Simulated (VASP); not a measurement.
# ZrS (Fm-3m) in VASP: single point with PBE+D3(BJ)

Aim: the single point of ZrS with PBE+D3(BJ).

Everything below comes from runs of VASP 6.6.1. Logs are shortened: lines on timing, memory, paths and dates and some standing lists are left out, and cuts for length are marked.

## (1) The structure

The structure is cubic, space group Fm-3m (No. 225). Conventional cell: a = 5.250 Å, b = 5.250 Å, c = 5.250 Å, α = 90.00°, β = 90.00°, γ = 90.00°. Zr (site symmetry m-3m) has 6 S at 2.62 Å as nearest neighbours. S (site symmetry m-3m) has 6 Zr at 2.62 Å as nearest neighbours.

## (2) Single point, PBE+D3(BJ)

Contents of INCAR:

```
SYSTEM = ZrS
PREC = Accurate
ENCUT = 520
EDIFF = 1E-7
ISMEAR = -1
SIGMA = 0.3
LREAL = .FALSE.
LASPH = .TRUE.
NELM = 80
ALGO = Fast
ISIF = 2
LWAVE = .FALSE.
LCHARG = .TRUE.
GGA = PE
IVDW = 12
LELF = .TRUE.
LVHAR = .TRUE.
NBANDS = 16
```

Contents of KPOINTS:

```
regular mesh
0
G
  9 9 9
  0 0 0
```

Contents of POSCAR:

```
ZrS
1.0
    0.0000000000      2.6250000000      2.6250000000
    2.6250000000      0.0000000000      2.6250000000
    2.6250000000      2.6250000000      0.0000000000
Zr S
1 1
Direct
    0.0000000000      0.0000000000      0.0000000000
    0.5000000000      0.5000000000      0.5000000000
```

Potentials or basis: VASP PAW PBE potentials, release 64 (Zr_sv, S).

The run is started by

```sh
$ cat potpaw_PBE.64/Zr_sv/POTCAR potpaw_PBE.64/S/POTCAR > POTCAR
$ mpirun -np 1 vasp_std > vasp.out
```

OUTCAR:

```text
SYSTEM = ZrS
   PREC = Accurate
   ENCUT = 520
   EDIFF = 1E-7
   ISMEAR = -1
   LREAL = .FALSE.
   LASPH = .TRUE.
   NELM = 80
   ISIF = 2
   GGA = PE
   IVDW = 12
 IVDW          = 12

 ion  position               nearest neighbor table
   1  0.000  0.000  0.000-   2 2.62   2 2.62   2 2.62   2 2.62   2 2.62   2 2.62
   2  0.500  0.500  0.500-   1 2.62   1 2.62   1 2.62   1 2.62   1 2.62   1 2.62

  LATTYP: Found a face centered cubic cell.
 ALAT       =     5.2500000000

  Lattice vectors:

 A1 = (   0.0000000000,   2.6250000000,   2.6250000000)
 A2 = (   2.6250000000,   0.0000000000,   2.6250000000)
 A3 = (   2.6250000000,   2.6250000000,   0.0000000000)

Analysis of symmetry for initial positions (statically):
=====================================================================
 Subroutine PRICEL returns:
 Original cell was already a primitive cell.

 Routine SETGRP: Setting up the symmetry group for a
 face centered cubic supercell.

 Subroutine GETGRP returns: Found 48 space group operations
 (whereof 48 operations were pure point group operations)
 out of a pool of 48 trial point group operations.

The static configuration has the point symmetry O_h .

Analysis of symmetry for dynamics (positions and initial velocities):
=====================================================================
 Subroutine PRICEL returns:
 Original cell was already a primitive cell.

 Routine SETGRP: Setting up the symmetry group for a
 face centered cubic supercell.

 Subroutine GETGRP returns: Found 48 space group operations
 (whereof 48 operations were pure point group operations)
 out of a pool of 48 trial point group operations.

The dynamic configuration has the point symmetry O_h .

 Subroutine INISYM returns: Found 48 space group operations
 (whereof 48 operations are pure point group operations),
 and found     1 'primitive' translations

----------------------------------------------------------------------------------------

                                     Primitive cell

  volume of cell :      36.1758

  direct lattice vectors                    reciprocal lattice vectors
     0.000000000  2.625000000  2.625000000    -0.190476190  0.190476190  0.190476190
     2.625000000  0.000000000  2.625000000     0.190476190 -0.190476190  0.190476190
     2.625000000  2.625000000  0.000000000     0.190476190  0.190476190 -0.190476190

  length of vectors
     3.712310601  3.712310601  3.712310601     0.329914440  0.329914440  0.329914440

  position of ions in fractional coordinates (direct lattice)
     0.000000000  0.000000000  0.000000000
     0.500000000  0.500000000  0.500000000

  ion indices of the primitive-cell ions
   primitive index   ion index
                 1           1
                 2           2

----------------------------------------------------------------------------------------

 KPOINTS: regular mesh

Automatic generation of k-mesh.
 Grid dimensions read from file:
 generate k-points for:    9    9    9

 Generating k-lattice:

  Cartesian coordinates                     Fractional coordinates (reciprocal lattice)
    -0.021164021  0.021164021  0.021164021     0.111111111  0.000000000  0.000000000
     0.021164021 -0.021164021  0.021164021     0.000000000  0.111111111  0.000000000
     0.021164021  0.021164021 -0.021164021     0.000000000  0.000000000  0.111111111

  Length of vectors
     0.036657160  0.036657160  0.036657160

  Shift w.r.t. Gamma in fractional coordinates (k-lattice)
     0.000000000  0.000000000  0.000000000

 Subroutine IBZKPT returns following result:
 ===========================================

 Found     35 irreducible k-points:

 Following reciprocal coordinates:
            Coordinates               Weight
  0.000000  0.000000  0.000000      1.000000
  0.111111  0.000000  0.000000      8.000000
  0.222222  0.000000  0.000000      8.000000
  0.333333  0.000000  0.000000      8.000000
  0.444444  0.000000  0.000000      8.000000
  0.111111  0.111111  0.000000      6.000000
[... 16 lines left out ...]
 -0.333333  0.333333  0.000000     12.000000
  0.444444  0.444444  0.000000      6.000000
 [... further k-points ...]
   k-points           NKPTS =     35   k-points in BZ     NKDIM =     35   number of bands    NBANDS=     16
   number of dos      NEDOS =    301   number of ions     NIONS =      2
   total plane-waves  NPLWV =  21952
   dimension x,y,z NGX =    28 NGY =   28 NGZ =   28
   dimension x,y,z NGXF=    56 NGYF=   56 NGZF=   56
   ions per type =               1   1
   NGX,Y,Z   is equivalent  to a cutoff of  12.54, 12.54, 12.54 a.u.
   NGXF,Y,Z  is equivalent  to a cutoff of  25.08, 25.08, 25.08 a.u.
 SYSTEM =  ZrS
   PREC   = accura    normal or accurate (medium, high low for compatibility)
   ISTART =      0    job   : 0-new  1-cont  2-samecut
   ICHARG =      2    charge: 1-file 2-atom 10-const
   ISPIN  =      1    spin polarized calculation?
   LNONCOLLINEAR =      F non collinear calculations
   LSORBIT =      F    spin-orbit coupling
   LASPH  =      T    aspherical Exc in radial PAW
   ENCUT  =  520.0 eV  38.22 Ry    6.18 a.u.   6.90  6.90  6.90*2*pi/ulx,y,z
   NELM   =     80;   NELMIN=  2; NELMDL= -5     # of ELM steps
   EDIFF  = 0.1E-06   stopping-criterion for ELM
   LREAL  =      F    real-space projection
   EDIFFG = 0.1E-05   stopping-criterion for IOM
   NSW    =      0    number of steps for IOM
   IBRION =     -1    ionic relax: 0-MD 1-quasi-New 2-CG
   NFREE  =      0    steps in history (QN), initial steepest desc. (CG)
   ISIF   =      2    stress and relaxation
   ISYM   =      2    0-nonsym 1-usesym 2-fastsym
   POTIM  = 0.5000    time-step for ionic-motion
   TEBEG  =    0.0;   TEEND  =   0.0 temperature during run
   PSTRESS=    0.0 pullay stress
   NELECT =      18.0000    total number of electrons
   NUPDOWN=      -1.0000    fix difference up-down
   EMIN   =  10.00;   EMAX   =-10.00  energy-range for DOS
   EFERMI =   0.00;   METHOD = LEGACY
   ISMEAR =    -1;   SIGMA  =   0.30  broadening in eV -4-tet -1-fermi 0-gaus
   EFERMI_NEDOS =   21; number of points for ismear=-14 and -15
   IALGO  =     68    algorithm
   IMIX   =      4    mixing-type and parameters
     AMIX     =   0.40;   BMIX     =  1.00
     AMIX_MAG =   1.60;   BMIX_MAG =  1.00
  volume/ion in A,a.u.               =      18.09       122.06
  Fermi-wavevector in a.u.,A,eV,Ry     =   1.297258  2.451462 22.896950  1.682878
  Thomas-Fermi vector in A             =   2.428662
   LORBIT       =      0    0 simple, 1 ext, 2 COOP (PROOUT), +10 PAW based schemes
   GGA     = PE    functional components
   LHFCALC =     F    Hartree Fock is set to
   AEXX    =    0.0000 exact exchange contribution
   IVDW    =    12    specifies the selected vdW correction
   LEPSILON=     F    determine dielectric tensor
   LRPA    =     F    only Hartree local field effects (RPA)
 non-spin polarized calculation
 RMM-DIIS sequential band-by-band and
  energy-cutoff  :      520.00
  volume of cell :       36.18
 maximum number of plane-waves:       984
   NGX = 13   NGY = 13   NGZ = 13

 number of electron      18.0000000 magnetization

 Free energy of the ion-electron system (eV)
  ---------------------------------------------------
  ext. energy  EPLUGINS =         0.00000000
  ---------------------------------------------------
  free energy    TOTEN  =       -15.60863247 eV

  energy without entropy =      -15.20330497  energy(sigma->0) =      -15.40596872

 E-fermi :  10.6795     XC(G=0): -11.3128

 val. band max:       10.6102562856   @ k =   0.4444   0.1111   0.0000
 cond. band min:      10.7259685664   @ k =  -0.4444   0.2222   0.1111
 fundamental gap:      0.1157122807
 Fermi energy:        10.6795371177

 k-point     1 :       0.0000    0.0000    0.0000
  band No.  band energies     occupation
      1     -39.2321      2.00000
      2     -17.2050      2.00000
      3     -17.2050      2.00000
      4     -17.2050      2.00000
      5      -5.1320      2.00000
      6       7.1717      1.99998
[... 8 lines left out ...]
     15      17.9239      0.00000
     16      23.0066      0.00000

 k-point     2 :       0.1111    0.0000    0.0000
  band No.  band energies     occupation
      1     -39.2291      2.00000
      2     -17.2470      2.00000
      3     -17.2086      2.00000
      4     -17.2086      2.00000
      5      -4.9788      2.00000
      6       6.3338      2.00000
[... 8 lines left out ...]
     15      18.4105      0.00000
     16      22.1468      0.00000

 k-point     3 :       0.2222    0.0000    0.0000
  band No.  band energies     occupation
      1     -39.2215      2.00000
      2     -17.3511      2.00000
      3     -17.2177      2.00000
      4     -17.2177      2.00000
      5      -4.5683      2.00000
      6       4.8817      2.00000
[... 8 lines left out ...]
     15      18.8420      0.00000
     16      20.7095      0.00000

 k-point     4 :       0.3333    0.0000    0.0000
  band No.  band energies     occupation
      1     -39.2128      2.00000
      2     -17.4659      2.00000
      3     -17.2280      2.00000
      4     -17.2280      2.00000
      5      -4.0463      2.00000
      6       3.5962      2.00000
[... 8 lines left out ...]
     15      18.6967      0.00000
     16      18.7054      0.00000
[... 324 lines left out ...]
 k-point    22 :      -0.4444    0.3333    0.0000
  band No.  band energies     occupation
      1     -39.1993      2.00000
      2     -17.4473      2.00000
      3     -17.3607      2.00000
      4     -17.2878      2.00000
      5      -4.0489      2.00000
      6       4.2888      2.00000
[... 8 lines left out ...]
     15      17.9068      0.00000
     16      20.3925      0.00000

 k-point    23 :      -0.3333    0.3333    0.0000
  band No.  band energies     occupation
      1     -39.2001      2.00000
      2     -17.4268      2.00000
      3     -17.3968      2.00000
      4     -17.2685      2.00000
      5      -3.8977      2.00000
      6       3.8629      2.00000
[... 8 lines left out ...]
     15      17.8648      0.00000
     16      18.7112      0.00000

 k-point    24 :       0.4444    0.4444    0.0000
  band No.  band energies     occupation
      1     -39.1992      2.00000
      2     -17.4678      2.00000
      3     -17.3089      2.00000
      4     -17.3089      2.00000
      5      -4.2833      2.00000
      6       4.3593      2.00000
[... 8 lines left out ...]
     15      19.1882      0.00000
     16      21.5031      0.00000

 [... further k-points ...]

------------------------ aborting loop because EDIFF is reached ----------------------------------------

 Edisp (eV)   -0.99635

 E8    (eV) :    -0.4493

  FORCE on cell =-STRESS in cart. coord.  units (eV):
  Direction    XX          YY          ZZ          XY          YZ          ZX
  --------------------------------------------------------------------------------------
  -------------------------------------------------------------------------------------
  Total      -1.10114    -1.10114    -1.10114     0.00000    -0.00000    -0.00000
  in kB     -48.76822   -48.76822   -48.76822     0.00000    -0.00000    -0.00000
  external pressure =      -48.77 kB  Pullay stress =        0.00 kB

 VOLUME and BASIS-vectors are now :
 -----------------------------------------------------------------------------
  energy-cutoff  :      520.00
  volume of cell :       36.18
      direct lattice vectors                 reciprocal lattice vectors
     0.000000000  2.625000000  2.625000000    -0.190476190  0.190476190  0.190476190
     2.625000000  0.000000000  2.625000000     0.190476190 -0.190476190  0.190476190
     2.625000000  2.625000000  0.000000000     0.190476190  0.190476190 -0.190476190

 POSITION                                       TOTAL-FORCE (eV/Angst)
 -----------------------------------------------------------------------------------
      0.00000      0.00000      0.00000         0.000000      0.000000      0.000000
      2.62500      2.62500      2.62500        -0.000000     -0.000000     -0.000000
 -----------------------------------------------------------------------------------
    total drift:                                0.000000      0.000000      0.000000

  FREE ENERGIE OF THE ION-ELECTRON SYSTEM (eV)
  ---------------------------------------------------
  free  energy   TOTEN  =       -16.6049861950 eV

  energy  without entropy=      -16.1996586993  energy(sigma->0) =      -16.40232245
```

It took 33 s on 1 thread of Intel Xeon Platinum 8488C (Sapphire Rapids), shared host; peak memory 0.17 GiB.

What came out:

| Property | Result |
| --- | --- |
| Free energy | -16.6050 eV |
| Pressure | -4.9 GPa |
| Band gap on the k mesh | none (metal or under the smearing width) |
| Dispersion energy per atom | -0.498 eV |

Caveat: pairwise dispersion overbinds metals, which lowers pressure and volume.
